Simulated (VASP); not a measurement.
Crystal: HgF2.

```
CELL_PARAMETERS angstrom
0.00000 2.77818 2.77818
2.77818 0.00000 2.77818
2.77818 2.77818 0.00000
ATOMIC_POSITIONS crystal
Hg 0.00000 0.00000 0.00000
F 0.75000 0.75000 0.75000
F 0.25000 0.25000 0.25000
```

The cell comes from a database or a generator and needn't be the stable form of this composition.

| Property | Result |
| --- | --- |
| Program | VASP 6.6.1 |
| Task | relaxation of cell and atoms |
| Functional | PBE |
| Dispersion | D3(BJ) |
| Potentials or basis | VASP PAW PBE potentials, release 64 (Hg, F) |
| Cutoff | 600 eV |
| k mesh | 8 × 8 × 8 |
| Occupations | gaussian, width 0.02 eV |
| Spin | no spin polarisation |

At the start: pressure 3.1 GPa; volume 14.30 Å³/atom.

Problem. How do energy, volume and symmetry change on relaxing?

Solution. Over 3 steps the energy falls by 4.3 meV/atom and the volume is 14.75 Å³/atom (+3.2 %); space group Fm-3m (No. 225, to 0.05 Å).

The path:
| step | energy change (eV) | largest force (eV/Å) | pressure (GPa) | volume (Å³) |
| --- | --- | --- | --- | --- |
| 1 | 0.0000 | 0.0000 | 3.15 | 42.89 |
| 2 | -0.0119 | 0.0000 | -0.74 | 44.65 |
| 3 | -0.0129 | 0.0000 | -0.01 | 44.26 |

Final structure:
```
Hg F
1.0
     0.00000    2.80753    2.80753
     2.80753    0.00000    2.80753
     2.80753    2.80753    0.00000
Hg F
1 2
Direct
  0.00000 0.00000 0.00000
  0.75000 0.75000 0.75000
  0.25000 0.25000 0.25000
```

The PBE+D3(BJ) cell relaxation behind this (3 atoms in its input) needed 53 s of wall time on one MPI rank of Intel Xeon Platinum 8259CL (Skylake/Cascade Lake). The command was `mpirun -np 1 vasp_std > vasp.out`. The host was shared with other jobs, which can slow a run.
